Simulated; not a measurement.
Input and command of a plane-wave DFT calculation:

```yaml
crystal:
  lattice:
    - [-1.694771, 2.329354, 5.518847]
    - [1.694771, -2.329354, 5.518847]
    - [1.694771, 2.329354, -5.518847]
  atoms:
    - { symbol: Li, position: [0.698411, 0.698411, 0.0] }
    - { symbol: Li, position: [0.301589, 0.301589, 0.0] }
    - { symbol: Fe, position: [0.0, 0.0, 0.0], spin: 5.0 }
    - { symbol: S, position: [0.863815, 0.363815, 0.5] }
    - { symbol: S, position: [0.136185, 0.636185, 0.5] }
basis:
  ecutwfc: 420
kpoints:
  mp_grid: { grid: [14, 14, 14] }
hamiltonian:
  xc: pbe
scf:
  occupations: { method: gaussian, width: 0.01 }
  lower_state_search: "off"
output:
  forces: true
  stress: true
  eigenvalues: true
  populations: true
magnetization:
  spin_polarized: true
```

```bash
dft run input.yaml --threads 1 --pin off --max-ram 2560MiB --backend cpu --events-out ev --progress --plain --runs-dir out
```

Processor: Arm Neoverse V1, 1 thread, on a host shared with other jobs.

Task: How long does it run, and how much memory does it take?

Result: About 4.3 min on 1 thread of Arm Neoverse V1, on a shared host, peak memory 1.3 GiB. It solves 25 bands at 428 k points (the mesh reduced by the symmetry that the task leaves, which can be less than the crystal's) with about 1701 plane waves, in 25 SCF iterations.
